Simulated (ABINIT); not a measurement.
# KCoF3 (Pm-3m) in ABINIT: reference runs

Aim: a first look at KCoF3 with PBE, on the cell as given.

All numbers are computed with ABINIT 10.8.3 (patched build); they aren't measurements. Logs are shortened: lines on timing, memory, paths and dates and some standing lists are left out, and cuts for length are marked. The log counts tension as positive stress, the text compression.

## (1) The crystal as given

Symmetry: Pm-3m, No. 221, cubic system. Conventional cell: a = 4.071 Å, b = 4.071 Å, c = 4.071 Å, α = 90.00°, β = 90.00°, γ = 90.00°. Co (site symmetry m-3m) has 6 F at 2.04 Å as nearest neighbours. K (site symmetry m-3m) has 12 F at 2.88 Å as nearest neighbours. F (site symmetry 4/mmm) has 2 Co at 2.04 Å as nearest neighbours.

## (2) Single point, PBE, collinear spin, ferromagnetic start

Input file run.abi:

```
pp_dirpath "./"
pseudos "Co.GGA_PBE-JTH.xml, K.GGA_PBE-JTH.xml, F.GGA_PBE-JTH.xml"

acell 3*1.0 Angstrom
rprim
     4.0710000000     0.0000000000     0.0000000000
     0.0000000000     4.0710000000     0.0000000000
     0.0000000000     0.0000000000     4.0710000000
ntypat 3
znucl 27 19 9
natom 5
typat 1 2 3 3 3
xred
     0.5000000000     0.5000000000     0.5000000000
     0.0000000000     0.0000000000     0.0000000000
     0.5000000000     0.5000000000     0.0000000000
     0.5000000000     0.0000000000     0.5000000000
     0.0000000000     0.5000000000     0.5000000000

ecut 707.496042 eV
pawecutdg 48.0

kptopt 1
ngkpt 7 7 7
nshiftk 1
shiftk 0.0 0.0 0.0

ixc 11

nband 29
occopt 3
tsmear 0.05 eV

nsppol 2
spinat
     0.0000000000     0.0000000000     2.0000000000
     0.0000000000     0.0000000000     0.0000000000
     0.0000000000     0.0000000000     0.0000000000
     0.0000000000     0.0000000000     0.0000000000
     0.0000000000     0.0000000000     0.0000000000

nstep 100
tolvrs 1.0e-9

iomode 3
prtwf 0
prtden 0
prteig 0
prtebands 0
enunit 1
```

Potentials or basis: JTH PAW PBE v2.0.

Run with:

```console
> abinit run.abi > log 2>&1
```

run.abo:

```text
.Version 10.8.3 of ABINIT
 Symmetries : space group Pm -3 m (#221); Bravais cP (primitive cubic)
================================================================================
 Values of the parameters that define the memory need of the present run
     intxc =       0    ionmov =       0      iscf =      17    lmnmax =      18
     lnmax =       6     mgfft =      36  mpssoang =       3    mqgrid =    3001
     natom =       5  nloc_mem =       2    nspden =       2   nspinor =       1
    nsppol =       2      nsym =      48    n1xccc =       1    ntypat =       3
    occopt =       3   xclevel =       2
       mpw =        2902          nfft =       46656          nkpt =          20
 PAW method is used; the additional fine FFT grid is defined by:
   mgfftf=        48    nfftf =    110592
================================================================================
================================================================================

--------------------------------------------------------------------------------
------------- Echo of variables that govern the present computation ------------
--------------------------------------------------------------------------------
 -outvars: echo values of preprocessed input variables --------
            acell      1.8897261259E+00  1.8897261259E+00  1.8897261259E+00 Bohr
              amu      5.89332000E+01  3.90983000E+01  1.89984032E+01
             ecut      2.60000000E+01 Hartree
           enunit           1
              ixc          11
         kptrlatt        7    0    0      0    7    0      0    0    7
          kptrlen      5.38515254E+01
            natom           5
            nband          29
            ngfft          36      36      36
          ngfftdg          48      48      48
             nkpt          20
           nspden           2
           nsppol           2
            nstep         100
             nsym          48
           ntypat           3
           occopt           3
        pawecutdg      4.80000000E+01 Hartree
         pawxcdev           0
           prtden           0
        prtebands           0
           prteig           0
            prtwf           0
            rprim      4.0710000000E+00  0.0000000000E+00  0.0000000000E+00
                       0.0000000000E+00  4.0710000000E+00  0.0000000000E+00
                       0.0000000000E+00  0.0000000000E+00  4.0710000000E+00
          spgroup         221
           spinat      0.0000000000E+00  0.0000000000E+00  2.0000000000E+00
                       0.0000000000E+00  0.0000000000E+00  0.0000000000E+00
                       0.0000000000E+00  0.0000000000E+00  0.0000000000E+00
                       0.0000000000E+00  0.0000000000E+00  0.0000000000E+00
                       0.0000000000E+00  0.0000000000E+00  0.0000000000E+00
           tolvrs      1.00000000E-09
           tsmear      1.83746611E-03 Hartree
            typat      1  2  3  3  3
           useylm           1
           xangst      2.0355000000E+00  2.0355000000E+00  2.0355000000E+00
                       0.0000000000E+00  0.0000000000E+00  0.0000000000E+00
                       2.0355000000E+00  2.0355000000E+00  0.0000000000E+00
                       2.0355000000E+00  0.0000000000E+00  2.0355000000E+00
                       0.0000000000E+00  2.0355000000E+00  2.0355000000E+00
            xcart      3.8465375293E+00  3.8465375293E+00  3.8465375293E+00
                       0.0000000000E+00  0.0000000000E+00  0.0000000000E+00
                       3.8465375293E+00  3.8465375293E+00  0.0000000000E+00
                       3.8465375293E+00  0.0000000000E+00  3.8465375293E+00
                       0.0000000000E+00  3.8465375293E+00  3.8465375293E+00
             xred      5.0000000000E-01  5.0000000000E-01  5.0000000000E-01
                       0.0000000000E+00  0.0000000000E+00  0.0000000000E+00
                       5.0000000000E-01  5.0000000000E-01  0.0000000000E+00
                       5.0000000000E-01  0.0000000000E+00  5.0000000000E-01
                       0.0000000000E+00  5.0000000000E-01  5.0000000000E-01
            znucl       27.00000   19.00000    9.00000

================================================================================

 chkinp: Checking input parameters for consistency.

================================================================================
== DATASET  1 ==================================================================

--- !DatasetInfo
iteration_state: {dtset: 1, }
dimensions: {natom: 5, nkpt: 20, mband: 29, nsppol: 2, nspinor: 1, nspden: 2, mpw: 2902, }
cutoff_energies: {ecut:  26.0, pawecutdg:  48.0, }
electrons: {nelect:   4.70000000E+01, charge:   0.00000000E+00, occopt:   3.00000000E+00, tsmear:   1.83746611E-03, }
[... 137 lines left out ...]

 ----iterations are completed or convergence reached----

 Mean square residual over all n,k,spin=   11.458E-07; max=  18.457E-05
 reduced coordinates (array xred) for    5 atoms
       0.500000000000      0.500000000000      0.500000000000
       0.000000000000      0.000000000000      0.000000000000
       0.500000000000      0.500000000000      0.000000000000
       0.500000000000      0.000000000000      0.500000000000
       0.000000000000      0.500000000000      0.500000000000
 rms dE/dt=  0.0000E+00; max dE/dt=  0.0000E+00; dE/dt below (all hartree)
    1       0.000000000000      0.000000000000      0.000000000000
    2       0.000000000000      0.000000000000      0.000000000000
    3       0.000000000000      0.000000000000      0.000000000000
    4       0.000000000000      0.000000000000      0.000000000000
    5       0.000000000000      0.000000000000      0.000000000000

 cartesian coordinates (angstrom) at end:
    1      2.03550000000000     2.03550000000000     2.03550000000000
    2      0.00000000000000     0.00000000000000     0.00000000000000
    3      2.03550000000000     2.03550000000000     0.00000000000000
    4      2.03550000000000     0.00000000000000     2.03550000000000
    5      0.00000000000000     2.03550000000000     2.03550000000000

 cartesian forces (hartree/bohr) at end:
    1     -0.00000000000000    -0.00000000000000    -0.00000000000000
    2     -0.00000000000000    -0.00000000000000    -0.00000000000000
    3     -0.00000000000000    -0.00000000000000    -0.00000000000000
    4     -0.00000000000000    -0.00000000000000    -0.00000000000000
    5     -0.00000000000000    -0.00000000000000    -0.00000000000000
 frms,max,avg= 0.0000000E+00 0.0000000E+00   0.000E+00  0.000E+00  0.000E+00 h/b

 cartesian forces (eV/Angstrom) at end:
    1     -0.00000000000000    -0.00000000000000    -0.00000000000000
    2     -0.00000000000000    -0.00000000000000    -0.00000000000000
    3     -0.00000000000000    -0.00000000000000    -0.00000000000000
    4     -0.00000000000000    -0.00000000000000    -0.00000000000000
    5     -0.00000000000000    -0.00000000000000    -0.00000000000000
 frms,max,avg= 0.0000000E+00 0.0000000E+00   0.000E+00  0.000E+00  0.000E+00 e/A
 length scales=  1.889726125908  1.889726125908  1.889726125908 bohr
              =  1.000000000000  1.000000000000  1.000000000000 angstroms
 Fermi (or HOMO) energy (eV) =   4.57351   Average Vxc (eV)=  -9.63684
 Eigenvalues (   eV  ) for nkpt=  20  k points, SPIN UP:
 kpt#   1, nband= 29, wtk=  0.00292, kpt=  0.0000  0.0000  0.0000 (reduced coord)
 -92.31160  -55.58593  -55.58593  -55.58593  -24.84493  -19.39422  -18.85562  -18.85562
  -8.32846   -8.32846   -8.32846   -1.75478   -1.75478   -1.75478    0.09415    0.09415
   0.09415    0.28196    0.28196    0.28196    1.74054    1.74054    1.91541    1.91541
   1.91541    7.12651   10.95829   10.95829   13.05417
 prteigrs : prtvol=0 or 1, do not print more k-points.

 Eigenvalues (   eV  ) for nkpt=  20  k points, SPIN DOWN:
 kpt#   1, nband= 29, wtk=  0.00292, kpt=  0.0000  0.0000  0.0000 (reduced coord)
 -89.09275  -52.44677  -52.44677  -52.44677  -24.84520  -19.22561  -18.67751  -18.67751
  -8.32828   -8.32828   -8.32828   -1.52826   -1.52826   -1.52826    0.21124    0.21124
   0.21124    0.43897    0.43897    0.43897    4.00748    4.00748    4.00748    5.48748
   5.48748    7.42144   10.97417   10.97417   13.39943
 prteigrs : prtvol=0 or 1, do not print more k-points.

--- !EnergyTerms
iteration_state     : {dtset: 1, }
comment             : Components of total free energy in Hartree
kinetic             :  4.87449847538166E+01
hartree             :  8.61651298346745E+01
xc                  : -1.72190085913778E+01
Ewald energy        : -1.41180563175771E+02
psp_core            :  4.65066343161258E+00
local_psp           : -2.61297979221350E+02
PAW spherical_terms :  3.18903968439322E+01
internal            : -2.48246376124463E+02
'-kT*entropy'       : -1.62025655164415E-03
total_energy        : -2.48247996381015E+02
total_energy_eV     : -6.75517211431469E+03
...

--- !EnergyTermsDC
iteration_state     : {dtset: 1, }
comment             : '"Double-counting" decomposition of free energy'
band_energy         : -2.61203967569318E+01
Ewald energy        : -1.41180563175771E+02
psp_core            :  4.65066343161258E+00
xc_dc               : -8.10364783175132E+01
PAW spherical_terms : -4.55959857252909E+00
internal            : -2.48246373391132E+02
'-kT*entropy'       : -1.62025655164415E-03
total_energy_dc     : -2.48247993647684E+02
total_energy_dc_eV  : -6.75517203993696E+03
...

--- !EnergyTermsWithPAWCore
iteration_state     : {dtset: 1, }
comment             : 'Components of total free energy, including PAW core contributions'
Total energy        : -2.29540177253721E+03
Total energy DC     : -2.29540176980388E+03
Total energy (eV)   : -6.24610642222195E+04
Total energy DC (eV): -6.24610641478418E+04
...

 Cartesian components of stress tensor (hartree/bohr^3)
  sigma(1 1)= -5.97777716E-05  sigma(3 2)=  0.00000000E+00
  sigma(2 2)= -5.97777716E-05  sigma(3 1)=  0.00000000E+00
  sigma(3 3)= -5.97777716E-05  sigma(2 1)=  0.00000000E+00

-Cartesian components of stress tensor (GPa)         [Pressure=  1.7587E+00 GPa]
- sigma(1 1)= -1.75872276E+00  sigma(3 2)=  0.00000000E+00
- sigma(2 2)= -1.75872276E+00  sigma(3 1)=  0.00000000E+00
- sigma(3 3)= -1.75872276E+00  sigma(2 1)=  0.00000000E+00

== END DATASET(S) ==============================================================
================================================================================

 -outvars: echo values of variables after computation  --------
            acell      1.8897261259E+00  1.8897261259E+00  1.8897261259E+00 Bohr
           etotal     -2.4824799365E+02
            fcart     -0.0000000000E+00 -0.0000000000E+00 -0.0000000000E+00
                      -0.0000000000E+00 -0.0000000000E+00 -0.0000000000E+00
                      -0.0000000000E+00 -0.0000000000E+00 -0.0000000000E+00
                      -0.0000000000E+00 -0.0000000000E+00 -0.0000000000E+00
                      -0.0000000000E+00 -0.0000000000E+00 -0.0000000000E+00
            rprim      4.0710000000E+00  0.0000000000E+00  0.0000000000E+00
                       0.0000000000E+00  4.0710000000E+00  0.0000000000E+00
                       0.0000000000E+00  0.0000000000E+00  4.0710000000E+00
           strten     -5.9777771618E-05 -5.9777771618E-05 -5.9777771618E-05
                       0.0000000000E+00  0.0000000000E+00  0.0000000000E+00
           xangst      2.0355000000E+00  2.0355000000E+00  2.0355000000E+00
                       0.0000000000E+00  0.0000000000E+00  0.0000000000E+00
                       2.0355000000E+00  2.0355000000E+00  0.0000000000E+00
                       2.0355000000E+00  0.0000000000E+00  2.0355000000E+00
                       0.0000000000E+00  2.0355000000E+00  2.0355000000E+00
             xred      5.0000000000E-01  5.0000000000E-01  5.0000000000E-01
                       0.0000000000E+00  0.0000000000E+00  0.0000000000E+00
                       5.0000000000E-01  5.0000000000E-01  0.0000000000E+00
                       5.0000000000E-01  0.0000000000E+00  5.0000000000E-01
                       0.0000000000E+00  5.0000000000E-01  5.0000000000E-01
 Calculation completed.
```

It took 3.3 min on 1 thread of Arm Neoverse V1, shared host; peak memory 0.23 GiB.

Results:

| Property | Result |
| --- | --- |
| Free energy | -6755.1720 eV |
| Pressure | 1.8 GPa |
| Band gap on the k mesh | none (metal or under the smearing width) |
| Net moment | 3.00 μB per cell |
| Site moments | Co +2.69; K -0.00; F +0.08 μB |
| Valence electrons inside the program's atomic spheres | Co 15.22; K 7.18; F 5.66 |

Levels at points of the mesh, in eV from the Fermi level:
Spin up:
```tsv
k point	band 23	band 24	band 25	band 26	band 27	band 28
(0.00, 0.00, 0.00)	-2.66	-2.66	-2.66	2.55	6.38	6.38
```
Spin down:
| k point | band 20 | band 21 | band 22 | band 23 | band 24 | band 25 | band 26 | band 27 |
| --- | --- | --- | --- | --- | --- | --- | --- | --- |
| (0.00, 0.00, 0.00) | -4.13 | -0.57 | -0.57 | -0.57 | 0.91 | 0.91 | 2.85 | 6.40 |

Caveat: a cell with one magnetic atom can't hold antiferromagnetic order, which such compounds often take; semilocal functionals often make such compounds metallic where correlation or magnetic order opens a gap, which also shifts bond lengths.
